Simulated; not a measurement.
Input and command of a plane-wave DFT calculation:

```yaml
crystal:
  lattice:
    - [0.0, 5.3576092954, 5.3576092954]
    - [5.3576092954, 0.0, 5.3576092954]
    - [5.3576092954, 5.3576092954, 0.0]
  atoms:
    - { symbol: Rb, position: [0.7502990895, 0.7502990895, 0.7497009105] }
    - { symbol: Rb, position: [0.2502990895, 0.2502990895, 0.2497009105] }
    - { symbol: Te, position: [0.0100896803, 0.0100896803, -0.0100896803] }
    - { symbol: Br, position: [0.736704036, 0.24092108, 0.75907892] }
    - { symbol: Br, position: [0.2661073031, 0.2661073031, 0.7338926969] }
    - { symbol: Br, position: [0.7618902591, 0.7618902591, 0.2381097409] }
    - { symbol: Br, position: [0.24092108, 0.736704036, 0.263295964] }
    - { symbol: Br, position: [0.24092108, 0.736704036, 0.75907892] }
    - { symbol: Br, position: [0.736704036, 0.24092108, 0.263295964] }
basis:
  ecutwfc: 420
kpoints:
  mp_grid: { grid: [6, 6, 6] }
hamiltonian:
  xc: pbesol
scf:
  occupations: { method: gaussian, width: 0.05 }
output:
  forces: true
  stress: true
  eigenvalues: true
```

```bash
dft run input.yaml --threads 2 --pin off --max-ram 5120MiB --backend cpu --events-out ev --progress --plain --runs-dir out
```

Processor: Arm Neoverse V1, 2 threads, on a host shared with other jobs.

Question: Estimate time, memory and problem size.

Answer: About 22 s on 2 threads of Arm Neoverse V1 (shared host), peak memory 0.69 GiB. It solves 47 bands at 30 k points (the mesh reduced by the symmetry that the task leaves, which can be less than the crystal's) with about 5985 plane waves, in 7 SCF iterations.
